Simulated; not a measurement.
# An elastic constant from a strain scan in SiO2

All numbers below come from DFT r2SCAN, scalar-relativistic, plane waves, PAW. The runs took a 500 eV cutoff, a Γ-centred 6×6×4 mesh and Gaussian smearing (0.05 eV). No spin polarisation. Energies are free energies at this smearing, counted from the undisturbed cell; pressure is positive in compression.

The starting cell (relaxed at this level):

```xyz
9
Lattice="4.9250 0.0000 0.0000 -2.4625 4.2651 0.0000 0.0000 0.0000 5.4175" Properties=species:S:1:pos:R:3 pbc="T T T"
Si    2.3115    0.0000    1.8058
Si   -1.1558    2.0018    3.6116
Si    1.3067    2.2633    0.0000
O     1.3750    1.1448    1.1644
O     3.2461    0.6184    2.9702
O     2.7664    2.5020    4.7760
O     0.3039    1.7632    4.2531
O    -1.0875    3.1204    2.4473
O     0.7836    3.6467    0.6414
```

The cell is strained by ε times the Voigt pattern (0, 1, 0, 0, 0, 0) (xx, yy, zz, yz, xz, xy; engineering shear) with fractional coordinates fixed. The cell holds 9 atoms in V0 = 113.80 Å³. The stress column is τ = (1/V0) dE/dε, got from the stress tensor σ (compression positive) at each point as −det(1 + εP) σ : P(1 + εP)⁻¹, with P the pattern as a tensor.

```csv
ε,ΔE (meV/atom),τ (GPa)
-0.1000,163.112,-44.796
-0.0750,87.998,-31.599
-0.0500,37.497,-19.816
-0.0250,8.967,-9.312
0.0000,0.000,0.041
0.0250,8.437,8.348
0.0500,32.318,15.710
0.0750,69.864,22.215
0.0875,93.250,25.170
0.1000,?,?
```

Which combination of elastic constants does this scan measure, and how large is it?

For small ε, τ = τ0 + Kε with K = pᵀCp, which for this pattern is C22 in the Cartesian frame shown. The parabola through τ at ε = -0.0250, 0 and 0.0250 has slope K = 353 GPa at zero. The energies per cell, E = NΔE, of the same two points give K = 2[E(ε₊)/ε₊ − E(ε₋)/ε₋]/[(ε₊ − ε₋)V0] = 353 GPa, in agreement. These are clamped-ion values.

Predict the withheld row at ε = 0.1000 from the harmonic law, and compare.

ΔE = V0(τ0 ε + Kε²/2)/N = 139.688 meV/atom and τ = 35.36 GPa. The calculation gives 119.464 meV/atom and 27.94 GPa: the energy lies 14 % below the harmonic value, as bonds soften when stretched.

Forces appear on the atoms along this scan, and letting them relax would lower the energy and soften the response.

Timing: 10 of the runs behind this (r2SCAN single point; inputs of 9 atoms) needed 6.8 to 9.4 s of wall time each (median 8.1 s), on 2 threads of Intel Xeon 6975P-C (Granite Rapids) or virtual AMD Turin (Zen 5). Launch command: `dft run input.yaml --threads 2 --pin off --max-ram 5120MiB --backend cpu --events-out ev --progress --plain --runs-dir out`. The hosts were shared, so the times are rough. The program was a development build.
